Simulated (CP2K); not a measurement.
The system is GaN.

```
Ga N
1.0
     3.18693    0.00000    0.00000
     1.59347    2.75996    0.00000
     1.59347    0.91999    2.60212
Ga N
1 1
Direct
  0.00000 0.00000 0.00000
  0.25000 0.25000 0.25000
```

The cell is a database's computed one.

Program: CP2K 2026.2. Alike in all runs: task band structure; no spin polarisation; cell as given; k mesh 10 × 10 × 10.

Task: Order these runs on this cell by their pressure, lowest first.
A. level PBEsol; potentials or basis POTENTIAL_UZH Ga GTH-PBE-q13, N GTH-PBE-q5; TZVP-MOLOPT-PBE-GTH basis; smearing fermi-dirac 0.01 eV; EPS_DEFAULT 1.0E-10; NGRIDS 5; bands added on the path 2
B. level PBE; potentials or basis POTENTIAL_UZH Ga GTH-PBE-q13, N GTH-PBE-q5; TZVP-MOLOPT-PBE-GTH basis; smearing fermi-dirac 0.05 eV; EPS_DEFAULT 1.0E-10; NGRIDS 4; bands added on the path 4
C. level LDA; potentials or basis GTH_POTENTIALS Ga GTH-PADE-q13, N GTH-PADE-q5; TZVP-MOLOPT-PBE-GTH basis; smearing fermi-dirac 0.01 eV; EPS_DEFAULT 1.0E-9; NGRIDS 5; bands added on the path 4

Result: C (-4.2 GPa), A (1.7 GPa), B (7.1 GPa).

Caveats: the basis of atomic orbitals isn't converged, which shifts pressures, moduli and gaps; the run breaks the cell's symmetry a little (some runs); the potentials were made for another functional, which shifts forces and pressure (some runs).

Not every run made on this cell is shown here.

Wall time of the runs with 2 atoms in the input: PBE band structure, 71 s; LDA band structure, 81 s; PBEsol band structure, 99 s. They ran on 2 threads of AMD EPYC 9R14 (Zen 4). Launch command: `OMP_NUM_THREADS=2 cp2k.psmp -i gan_bands.inp -o gan_bands.out`. The times give a sense of scale, and aren't a controlled comparison. The hosts were shared, so the times are rough.
